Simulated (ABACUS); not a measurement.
# CaAlSiH under changes of volume

One of the cells (17.462 Å³/atom); the others are scaled copies at fixed shape and fractional positions:

```
Ca Si Al H
1.0
     4.14328    0.00000    0.00000
    -2.07164    3.58819    0.00000
     0.00000    0.00000    4.69823
Ca Si Al H
1 1 1 1
Direct
  0.00000 0.00000 0.99992
  0.33333 0.66667 0.56589
  0.66667 0.33333 0.45711
  0.66667 0.33333 0.08378
```

The cell comes from a database or a generator and needn't be the stable form of this composition.

| Item | Value |
| --- | --- |
| Program | ABACUS 3.10.1 |
| Functional | PBE |
| Potentials or basis | PseudoDojo NC SR 0.4.1 PBE standard |
| Cutoff | 993 eV |
| Density cutoff | 3973 eV |
| Basis | plane waves |
| k mesh | 8 × 8 × 6 |
| Occupations | fermi-dirac, width 0.05 eV |
| Spin | no spin polarisation |

```csv
volume (Å³/atom),energy over the lowest point (meV/atom),pressure (GPa),gap on the mesh (eV),largest force (eV/Å)
16.414,13.20,4.3,0.35,0.185
16.763,5.51,2.7,0.36,0.118
17.113,1.22,1.2,0.37,0.055
17.462,0.00,-0.1,0.37,0.005
17.811,?,?,?,?
18.160,5.66,-2.4,0.39,0.110
18.510,12.04,-3.4,0.39,0.159
```

Question: What does the run at 17.811 Å³/atom give?

Answer: Energy over the lowest point 1.57 meV/atom; pressure -1.3 GPa; gap on the mesh 0.38 eV; largest force 0.059 eV/Å.

Worked out: A Birch-Murnaghan fit of order 3 (a polynomial in V^(-2/3)) to the other rows has its minimum at 17.43 Å³/atom with B0 = V·E''(V) = 64 GPa and B' = 4.0 at fixed shape and positions, which overstates the stiffness. It gives 1.57 meV/atom at 17.811 Å³/atom, against the run's 1.57, and -dE/dV = -1.3 GPa, against -1.3. A straight line through the other rows of the gap, of slope 0.339 eV per unit of ln V, gives 0.38 eV, against the run's 0.38.

Energies are extrapolated to zero smearing.

A mesh can miss the band edges.

Run times: 7 timed runs behind this (PBE equation of state; inputs of 4 atoms) took 14 to 15 s of wall time each (median 15 s), on 4 MPI ranks of Intel Xeon Platinum 8488C (Sapphire Rapids). Launch command: `OMP_NUM_THREADS=1 mpirun -np 4 abacus > log`. The hosts were shared, so the times are rough.
